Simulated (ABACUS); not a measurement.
NiS:

```
Ni S
1.0
     3.42500    0.00000    0.00000
    -1.71250    2.96614    0.00000
     0.00000    0.00000    5.34000
Ni S
2 2
Direct
  0.00000 0.00000 0.50000
  0.00000 0.00000 0.00000
  0.66667 0.33333 0.75000
  0.33333 0.66667 0.25000
```

Base run:

* Program: ABACUS 3.10.1
* Functional: LDA
* Potentials or basis: PseudoDojo NC SR 0.4.1 LDA stringent
* Cutoff: 1429 eV
* Density cutoff: 5714 eV
* Basis: plane waves
* k mesh: 7 × 7 × 4
* Occupations: fermi-dirac, width 0.05 eV
* Spin: collinear spin, ferromagnetic start
* Starting moments: [1.0, 1.0, 0.0, 0.0] μB

Its results: band gap on the k mesh none (metal or under the smearing width); pressure -12.6 GPa; net moment 0.00 μB per cell.

Task: The run is repeated on the same cell with these changes: functional from LDA to PBEsol; potentials or basis from PseudoDojo NC SR 0.4.1 LDA stringent to SPMS ONCV 1.0 PBE; cutoff from 1429 eV to 1333 eV; density cutoff from 5714 eV to 5333 eV. What comes out?

Result: Band gap on the k mesh none (metal or under the smearing width); pressure -8.9 GPa; net moment 0.00 μB per cell.

Caveats: the potentials were made for another functional, which shifts forces and pressure (some runs).

Wall time of the runs with 4 atoms in the input: LDA band structure, 48 s on 4 MPI ranks of Intel Xeon 6975P-C (Granite Rapids); PBEsol band structure, 77 s on 4 MPI ranks of Intel Xeon Platinum 8259CL (Skylake/Cascade Lake). The times give a sense of scale, and aren't a controlled comparison. The hosts were shared with other jobs.
